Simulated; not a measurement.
Two runs on ZrPt

The cell is the one relaxed in the Materials Project (mp-11554), not relaxed further here; entries there can be hypothetical.

First run: DFT, PBE, PAW with the program's default frozen-core files, scalar-relativistic.

Command: `dft run input.yaml --threads 1 --pin off --max-ram 2048MiB --backend cpu --events-out ev --progress --plain --runs-dir out` The run took 13 s on 1 thread of Arm Neoverse V2, on a shared host.

```yaml
crystal:
  lattice:
    - [3.360111, 0.0, 0.0]
    - [0.0, 3.360111, 0.0]
    - [0.0, 0.0, 3.360111]
  atoms:
    - { symbol: Zr, position: [0.5, 0.5, 0.5] }
    - { symbol: Pt, position: [0.0, 0.0, 0.0] }
kpoints:
  mp_grid: { grid: [10, 10, 10] }
  band_path:
    path:
      - [0.0, 0.0, 0.0]
      - [0.0, 0.5, 0.0]
      - [0.5, 0.5, 0.0]
      - [0.0, 0.0, 0.0]
      - [0.5, 0.5, 0.5]
      - [0.0, 0.5, 0.0]
      - [0.5, 0.5, 0.5]
      - [0.5, 0.5, 0.0]
    npoints: 14
scf:
  occupations: { method: fermi_dirac, width: 0.05 }
hamiltonian:
  xc: pbe
  pseudopotentials: { kind: paw }
output:
  forces: true
  stress: true
  eigenvalues: true
  efg: { contact_densities: true }
  populations: true
  bader: true
  dos: { projected: true, de: 0.2, e_range: [-14, 8] }
  write_density: true
  write_potential: true
  elf: true
  volumetric_format: npy
```

Result: converged; pressure -0.81 GPa; no gap on the k mesh; 6 SCF iterations.

No spin–orbit coupling, which matters for the heavy atoms here.

The input is then changed:

```diff
@@ -8,5 +8,5 @@
     - { symbol: Pt, position: [0.0, 0.0, 0.0] }
 kpoints:
-  mp_grid: { grid: [10, 10, 10] }
+  mp_grid: { grid: [5, 5, 5] }
   band_path:
     path:
@@ -31,9 +31,3 @@
   efg: { contact_densities: true }
   populations: true
-  bader: true
-  dos: { projected: true, de: 0.2, e_range: [-14, 8] }
-  write_density: true
-  write_potential: true
-  elf: true
-  volumetric_format: npy
```

(1) What does the second run give?

Results:

(1) It converged; energy at zero smearing +37.9 meV/atom from the first run; pressure 0.28 GPa; no gap on the k mesh; 6 SCF iterations.
